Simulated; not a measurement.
# BaS (Fm-3m): a series of runs

The runs below take BaS through relaxation of cell and atoms, with PBEsol.

Everything below comes from runs of the program. Logs are shortened: lines on timing, memory, paths and dates and some standing lists are left out, and cuts for length are marked.

## (1) Starting point

Symmetry: Fm-3m, No. 225, cubic system. Conventional cell: a = 6.388 Å, b = 6.388 Å, c = 6.388 Å, α = 90.00°, β = 90.00°, γ = 90.00°. Ba (site symmetry m-3m) is surrounded by 6 S at 3.19 Å. Around S (site symmetry m-3m) lie 6 Ba at 3.19 Å.

## (2) Relaxation of cell and atoms, PBEsol, target pressure 10 GPa, at which the enthalpy is minimised

File input.yaml:

```yaml
crystal:
  lattice:
    - [0.0, 3.19375, 3.19375]
    - [3.19375, 0.0, 3.19375]
    - [3.19375, 3.19375, 0.0]
  atoms:
    - { symbol: Ba, position: [0.0, 0.0, 0.0] }
    - { symbol: S, position: [0.5, 0.5, 0.5] }
kpoints:
  mp_grid: { grid: [7, 7, 7] }
scf:
  occupations: { method: fermi_dirac, width: 0.05 }
hamiltonian:
  xc: pbesol
  pseudopotentials: { kind: all_electron, lapw: { basis_error: 0.001 } }
output:
  forces: true
  stress: true
relax:
  f_tol: 0.01
  max_steps: 60
  cell: { p_target: 10 }
```

Potentials or basis: all-electron LAPW, scalar-relativistic.

On the command line:

```console
$ dft run input.yaml --threads 1 --pin off --max-ram 3072MiB --backend cpu --events-out ev --progress --plain --runs-dir out
```

Standard output:

```text
Warning: RAYON_NUM_THREADS=1 ignored (pool sized by the plan → 1); use --threads N
The last accepted step is kept in <dir> (removed where the run ends without a failure and the disk answers)
LAPW: plane waves up to 6.179 Å⁻¹, error target 1.0e-3 eV per atom; small_component_spin mean_spin; S in spheres of 1.464 Å, 14 of its electrons in bands, Dirac shells []; Ba in spheres of 1.633 Å, 28 of its electrons in bands, Dirac shells [] (how accurate: hamiltonian.pseudopotentials.lapw.basis_error, Limitations)
Engine: dft, x86_64-unknown-linux-gnu
Pseudopotentials: kind: all_electron
Pseudopotential: Ba, LAPW, valence charge 28, lapw/all_electron/scalar/gaussian/Ba, Koelling and Harmon's equation, gaussian nucleus
Pseudopotential: S, LAPW, valence charge 14, lapw/all_electron/scalar/gaussian/S, Koelling and Harmon's equation, gaussian nucleus
Functional definition: PBEsol
  exchange = pbesol_x
  correlation = pbesol_c
Crystal: 2 atoms, lattice volume = 65.153 Å³
Basis set: ecut = 145.45631273272573 eV, 259 PW (Γ), exchange–correlation at level 2
Bands: 26, of which v1, the nominal top of the filled ones, is band 21 counted from 1 (20 counted from 0)
Symmetry: 48 space group operations
Space group: Fm-3m (ITA 225), of the structure as read, at distance tolerance 4.0e-5 Å
k-points: 20 of 343
Non-local potential: Ba, projectors of the file, none
Non-local potential: S, projectors of the file, none
Initial density: superposition of atomic densities (chi_scale 0.1, normalization cell, long waves kept (reshape's long-wave potential 0.00 eV rms))
Initial wavefunctions: plane waves of lowest kinetic energy (no species holds an atomic orbital)
Functional: x = pbesol(κ = 0.804, μ = 0.12345679012345678), c = pbesol(β = 0.046)
iter 1 solved again at ethr=2.74e-3 eV; its pass at ethr=1.00e-1 eV (dr2=1.15e0 eV) is discarded
SCF iter   1: F=—  HF=-232135.593828 eV  |F-HF|=—  |Δ(HF+E_count)|=         —  Δρ=2.69e-2  dr2=1.15e0  ethr=2.74e-3  ⟨swp⟩=2.0  Hψ=3333  notcnv=0
preconditioner: auto → none  [insulator: Δε(μ)=3.080 eV  Ē_g=12.530 eV  σ=0.050 eV  W_gap=1.00  n_scr=14 (ndim 8)  ℏωp=17.2 eV  f_vac=0.000  D(μ)=0.00/eV (n_scr^D=0)  ε∞_Penn≈2.9]
iter 2 solved again at ethr=8.43e-5 eV; its pass at ethr=2.74e-3 eV (dr2=3.54e-2 eV) is discarded
SCF iter   2: F=—  HF=-232135.234023 eV  |F-HF|=—  |Δ(HF+E_count)|=   3.60e-1  Δρ=6.29e-3  dr2=3.55e-2  ethr=8.43e-5  ⟨swp⟩=2.0  Hψ=2938  notcnv=0
SCF iter   3: F=—  HF=-232135.180194 eV  |F-HF|=—  |Δ(HF+E_count)|=   5.38e-2  Δρ=4.62e-3  dr2=3.01e-2  ethr=8.43e-5  ⟨swp⟩=3.0  Hψ=1844  notcnv=0
SCF iter   4: F=—  HF=-232135.185115 eV  |F-HF|=—  |Δ(HF+E_count)|=         —  Δρ=8.10e-4  dr2=8.29e-4  ethr=7.17e-5  ⟨swp⟩=2.0  Hψ=1777  notcnv=0
the basis was enlarged: its passes take 94.1 KiB over the memory plan, 1 of 1 planned eigensolver slots
SCF iter   5: F=—  HF=-232135.185544 eV  |F-HF|=—  |Δ(HF+E_count)|=   4.29e-4  Δρ=1.29e-4  dr2=1.76e-5  ethr=1.97e-6  ⟨swp⟩=2.6  Hψ=1712  notcnv=0
SCF iter   6: F=—  HF=-232135.185567 eV  |F-HF|=—  |Δ(HF+E_count)|=   2.32e-5  Δρ=1.67e-5  dr2=2.24e-7  ethr=4.18e-8  ⟨swp⟩=3.0  Hψ=1764  notcnv=0
SCF iter   7: F=-232135.185567 eV  HF=-232135.185567 eV  |F-HF|=1.35e-8  |Δ(HF+E_count)|=   5.52e-7  Δρ=2.65e-6  dr2=3.93e-9  ethr=5.34e-10  ⟨swp⟩=3.0  Hψ=1804  notcnv=0
SCF 1 converged in 7 iterations: F = -232135.185567 eV  dr2 = 3.93e-9
relax step   1: F+E_penalty+E_count = -232135.18556732 eV  Δ(F+E_penalty+E_count) = +0.000e0 eV  max|allowed force component| = 3.862e-31 eV/Å  Δτ_max = 0.0000 Å  P = -1.151 GPa  Ω = 65.153 Å³  (7 SCF iters, accepted)
Crystal: 2 atoms, lattice volume = 56.081 Å³
Basis set: ecut = 160.7471325490605 eV, 259 PW (Γ), exchange–correlation at level 2
Initial density: handed on by an earlier stage of this run
Initial wavefunctions: those handed on with the density
iter 1 solved again at ethr=1.93e-5 eV; its pass at ethr=1.00e-1 eV (dr2=8.09e-3 eV) is discarded
SCF iter   1: F=—  HF=-232135.038235 eV  |F-HF|=—  |Δ(HF+E_count)|=         —  Δρ=2.54e-3  dr2=8.33e-3  ethr=1.93e-5  ⟨swp⟩=4.7  Hψ=2862  notcnv=0
preconditioner: auto → none  [insulator: Δε(μ)=1.765 eV  Ē_g=12.516 eV  σ=0.050 eV  W_gap=1.00  n_scr=14 (ndim 8)  ℏωp=18.6 eV  f_vac=0.071  D(μ)=0.00/eV (n_scr^D=0)  ε∞_Penn≈3.2]
iter 2 solved again at ethr=4.69e-7 eV; its pass at ethr=1.93e-5 eV (dr2=1.97e-4 eV) is discarded
SCF iter   2: F=—  HF=-232135.035798 eV  |F-HF|=—  |Δ(HF+E_count)|=   2.44e-3  Δρ=5.50e-4  dr2=1.97e-4  ethr=4.69e-7  ⟨swp⟩=2.0  Hψ=2720  notcnv=0
SCF iter   3: F=—  HF=-232135.035493 eV  |F-HF|=—  |Δ(HF+E_count)|=   3.05e-4  Δρ=3.43e-4  dr2=1.22e-4  ethr=4.69e-7  ⟨swp⟩=3.0  Hψ=1682  notcnv=0
SCF iter   4: F=—  HF=-232135.035555 eV  |F-HF|=—  |Δ(HF+E_count)|=   6.26e-5  Δρ=5.65e-5  dr2=2.73e-6  ethr=2.90e-7  ⟨swp⟩=2.7  Hψ=1651  notcnv=0
SCF iter   5: F=-232135.035557 eV  HF=-232135.035557 eV  |F-HF|=5.33e-8  |Δ(HF+E_count)|=   1.78e-6  Δρ=6.29e-6  dr2=3.01e-8  ethr=6.51e-9  ⟨swp⟩=3.0  Hψ=1669  notcnv=0
SCF 2 converged in 5 iterations: F = -232135.035557 eV  dr2 = 3.01e-8
relax step   2: F+E_penalty+E_count = -232135.03555725 eV  Δ(F+E_penalty+E_count) = +1.500e-1 eV  max|allowed force component| = 2.260e-31 eV/Å  Δτ_max = 0.0000 Å  P = +7.592 GPa  Ω = 56.081 Å³  (5 SCF iters, accepted)
Crystal: 2 atoms, lattice volume = 54.013 Å³
Basis set: ecut = 164.82444829688941 eV, 259 PW (Γ), exchange–correlation at level 2
iter 1 solved again at ethr=6.47e-7 eV; its pass at ethr=1.00e-1 eV (dr2=2.72e-4 eV) is discarded
SCF iter   1: F=—  HF=-232134.917773 eV  |F-HF|=—  |Δ(HF+E_count)|=         —  Δρ=4.73e-4  dr2=2.67e-4  ethr=6.47e-7  ⟨swp⟩=5.0  Hψ=2919  notcnv=0
preconditioner: auto → none  [insulator: Δε(μ)=1.696 eV  Ē_g=12.619 eV  σ=0.050 eV  W_gap=1.00  n_scr=14 (ndim 8)  ℏωp=18.9 eV  f_vac=0.071  D(μ)=0.00/eV (n_scr^D=0)  ε∞_Penn≈3.2]
iter 2 solved again at ethr=9.57e-9 eV; its pass at ethr=6.35e-7 eV (dr2=4.02e-6 eV) is discarded
SCF iter   2: F=—  HF=-232134.917711 eV  |F-HF|=—  |Δ(HF+E_count)|=   6.20e-5  Δρ=1.04e-4  dr2=4.02e-6  ethr=9.57e-9  ⟨swp⟩=2.0  Hψ=2682  notcnv=0
SCF iter   3: F=—  HF=-232134.917704 eV  |F-HF|=—  |Δ(HF+E_count)|=   6.53e-6  Δρ=7.54e-5  dr2=5.20e-6  ethr=9.57e-9  ⟨swp⟩=3.0  Hψ=1679  notcnv=0
SCF iter   4: F=—  HF=-232134.917707 eV  |F-HF|=—  |Δ(HF+E_count)|=   2.42e-6  Δρ=2.13e-5  dr2=3.79e-7  ethr=9.57e-9  ⟨swp⟩=2.7  Hψ=1639  notcnv=0
SCF iter   5: F=-232134.917707 eV  HF=-232134.917707 eV  |F-HF|=9.37e-9  |Δ(HF+E_count)|=   3.11e-7  Δρ=3.10e-6  dr2=6.60e-9  ethr=9.02e-10  ⟨swp⟩=2.9  Hψ=1647  notcnv=0
SCF 3 converged in 5 iterations: F = -232134.917707 eV  dr2 = 6.60e-9
relax step   3: F+E_penalty+E_count = -232134.91770687 eV  Δ(F+E_penalty+E_count) = +1.179e-1 eV  max|allowed force component| = 2.095e-31 eV/Å  Δτ_max = 0.0000 Å  P = +10.766 GPa  Ω = 54.013 Å³  (5 SCF iters, accepted)
Crystal: 2 atoms, lattice volume = 54.498 Å³
Basis set: ecut = 163.84503004885715 eV, 259 PW (Γ), exchange–correlation at level 2
iter 1 solved again at ethr=2.54e-8 eV; its pass at ethr=1.00e-1 eV (dr2=1.07e-5 eV) is discarded
SCF iter   1: F=—  HF=-232134.949088 eV  |F-HF|=—  |Δ(HF+E_count)|=         —  Δρ=1.03e-4  dr2=1.29e-5  ethr=2.54e-8  ⟨swp⟩=5.9  Hψ=2953  notcnv=0
preconditioner: auto → none  [insulator: Δε(μ)=1.745 eV  Ē_g=12.603 eV  σ=0.050 eV  W_gap=1.00  n_scr=14 (ndim 8)  ℏωp=18.8 eV  f_vac=0.071  D(μ)=0.00/eV (n_scr^D=0)  ε∞_Penn≈3.2]
iter 2 solved again at ethr=3.93e-10 eV; its pass at ethr=2.54e-8 eV (dr2=1.65e-7 eV) is discarded
SCF iter   2: F=—  HF=-232134.949083 eV  |F-HF|=—  |Δ(HF+E_count)|=   4.91e-6  Δρ=2.20e-5  dr2=1.65e-7  ethr=3.93e-10  ⟨swp⟩=2.1  Hψ=2698  notcnv=0
SCF iter   3: F=—  HF=-232134.949083 eV  |F-HF|=—  |Δ(HF+E_count)|=   3.67e-7  Δρ=1.63e-5  dr2=2.49e-7  ethr=3.93e-10  ⟨swp⟩=3.0  Hψ=1679  notcnv=0
SCF iter   4: F=-232134.949083 eV  HF=-232134.949083 eV  |F-HF|=8.56e-9  |Δ(HF+E_count)|=   8.20e-8  Δρ=4.64e-6  dr2=1.87e-8  ethr=3.93e-10  ⟨swp⟩=2.7  Hψ=1639  notcnv=0
SCF 4 converged in 4 iterations: F = -232134.949083 eV  dr2 = 1.87e-8
relax step   4: F+E_penalty+E_count = -232134.94908302 eV  Δ(F+E_penalty+E_count) = -3.138e-2 eV  max|allowed force component| = 2.958e-31 eV/Å  Δτ_max = 0.0000 Å  P = +9.968 GPa  Ω = 54.498 Å³  (4 SCF iters, accepted)
iter 1 solved again at ethr=3.63e-10 eV; its pass at ethr=1.00e-1 eV (dr2=1.53e-7 eV) is discarded
SCF iter   1: F=—  HF=-232134.949085 eV  |F-HF|=—  |Δ(HF+E_count)|=         —  Δρ=4.65e-6  dr2=1.89e-8  ethr=3.63e-10  ⟨swp⟩=8.4  Hψ=3617  notcnv=0  reapply=3
preconditioner: auto → none  [insulator: Δε(μ)=1.742 eV  Ē_g=12.602 eV  σ=0.050 eV  W_gap=1.00  n_scr=14 (ndim 8)  ℏωp=18.8 eV  f_vac=0.071  D(μ)=0.00/eV (n_scr^D=0)  ε∞_Penn≈3.2]
SCF iter   2: F=-232134.949083 eV  HF=-232134.949083 eV  |F-HF|=4.13e-9  |Δ(HF+E_count)|=   1.67e-6  Δρ=2.13e-6  dr2=3.05e-9  ethr=4.50e-11  ⟨swp⟩=2.7  Hψ=1648  notcnv=0
SCF 5 converged in 2 iterations: F = -232134.949083 eV  dr2 = 3.05e-9
relax step   5: F+E_penalty+E_count = -232134.94908319 eV  Δ(F+E_penalty+E_count) = -1.689e-7 eV  max|allowed force component| = 2.671e-31 eV/Å  Δτ_max = 0.0000 Å  P = +9.968 GPa  Ω = 54.498 Å³  stress off target by 3.18e-2 GPa  SCF on the basis re-selected at this cell (its energy is not comparable with the rows above)  (2 SCF iters)
basis re-selected at this cell: Δ(F+E_penalty+E_count) = -1.689e-7 eV, ΔP = +0.000 GPa vs the last step (what re-selecting the basis moved, after the strain that the cell walked since its last selection, with what the two solves' SCF thresholds leave and, on support functions, any second-order correction that the steps lacked; it is no measure of the basis error at this ecutwfc). This SCF's stress stands 3.18e-2 GPa from its target on what of the cell is left free (relax.cell.stress_tol is 5.00e-2 GPa) and its largest allowed force component is 2.67e-31 eV/Å (relax.f_tol is 1.00e-2 eV/Å): within both
SCF converged after 2 iterations
Free energy (F): -232134.949083 eV
Harris-Foulkes:  -232134.949083 eV  (|F-HF|=4.13e-9)
Internal energy: -232134.949083 eV  (E = F + TS)
E sigma→0 (E₀):  -232134.949083 eV
Fermi energy:    10.911307 eV
--- Per-component energies (eV) ---
  E_band       = -3321.362689
  E_kinetic    = 246670.163594
  E_xc         = -5990.146524
  E_electrostatic = -472814.966153  (all electrons and nuclei)
  E_smearing   = -0.000000  (= −TS)
  E_closure    = 0.000000  (closes the sum)
  E_atoms      = -232124.421915  (free atoms, spherical and without spin; not in F)
  Σ components = -232134.949083   (vs F -232134.949083, Δ=0.00e0)
  Basis errors (estimates in eV, not in F): energy 4.8e-4 per atom: plane waves 4.5e-4 (2.5e-4 summed), levels above the bands 5.0e-38, relativity 9.3e-9, radial functions 3.1e-5, core shells 4.8e-11; eigenvalues (radial functions only) 1.6e-5; not estimated: angular momenta, meshes, grids; target (lapw.basis_error) 1.0e-3; muffin-tin radii S 1.380 Å, Ba 1.539 Å
--- Forces (eV/Å), atoms counted from 1 ---
  atom   1  Ba     0.00000000    -0.00000000    -0.00000000
  atom   2  S      0.00000000     0.00000000     0.00000000
  max |Σ_I F_I| component: 5.18e-31 eV/Å
--- Stress (GPa, compression-positive) ---
        9.968196      -0.000000      -0.000000
       -0.000000       9.968196      -0.000000
       -0.000000      -0.000000       9.968196
  P = ⅓ Tr σ = 9.9682 GPa (99.682 kbar)
--- Relaxed structure (4 steps of the walk, 4 accepted, 1 SCFs on fresh bases) ---
  F+E_penalty+E_count = -232134.94908319 eV   max|allowed force component| = 2.671e-31 eV/Å   (the final SCF, on the basis selected at the relaxed cell)
  cell:  # Å, volume = 54.4981 Å³
    - [-1.2356277179771807e-33, 3.0091966410777737, 3.0091966410777737]
    - [3.0091966410777737, 2.8788851985860085e-33, 3.0091966410777737]
    - [3.0091966410777737, 3.0091966410777737, 1.1846739976482246e-33]
  atoms:
    - { symbol: Ba, position: [8.794200659302433e-36, -1.0050515039202782e-35, -1.7588401318604778e-35] }
    - { symbol: S, position: [0.5, 0.5, 0.5] }
```

Run time: 10 s. Hardware: 1 thread of AMD EPYC 7R13 (Zen 3), shared host; peak memory 0.28 GiB.

What came out:

```
Free energy                                            : -232134.9491 eV
Relaxed volume                                         : 27.25 Å³/atom
Relaxed cell                                           : a = 4.256 Å, b = 4.256 Å, c = 4.256 Å, α = 60.00°, β = 60.00°, γ = 60.00°
Space group after relaxing (to 0.05 Å)                 : Fm-3m (No. 225)
Energy change on relaxing (the enthalpy is what falls) : +118.2 meV/atom
Ionic steps                                            : 5
Pressure after relaxing                                : 10.0 GPa
Band gap on the k mesh                                 : 1.74 eV
```

Step by step:
```csv
step,energy change (eV),largest force (eV/Å),volume (Å³)
1,0.0000,0.0000,65.15
2,0.1500,0.0000,56.08
3,0.2679,0.0000,54.01
4,0.2365,0.0000,54.50
5,0.2365,0.0000,54.50
```

Final structure:
```xyz
2
Lattice="0.0000 3.0092 3.0092 3.0092 0.0000 3.0092 3.0092 3.0092 0.0000" Properties=species:S:1:pos:R:3 pbc="T T T"
Ba    0.0000    0.0000    0.0000
S     3.0092    3.0092    3.0092
```

Caveat: the volume moved by over 15 %; spin-orbit coupling is left out, which moves the levels of the heavy elements; an odd mesh through Γ misses points on the zone boundary, where band edges often lie.

(Continued in part 2 of 2.)
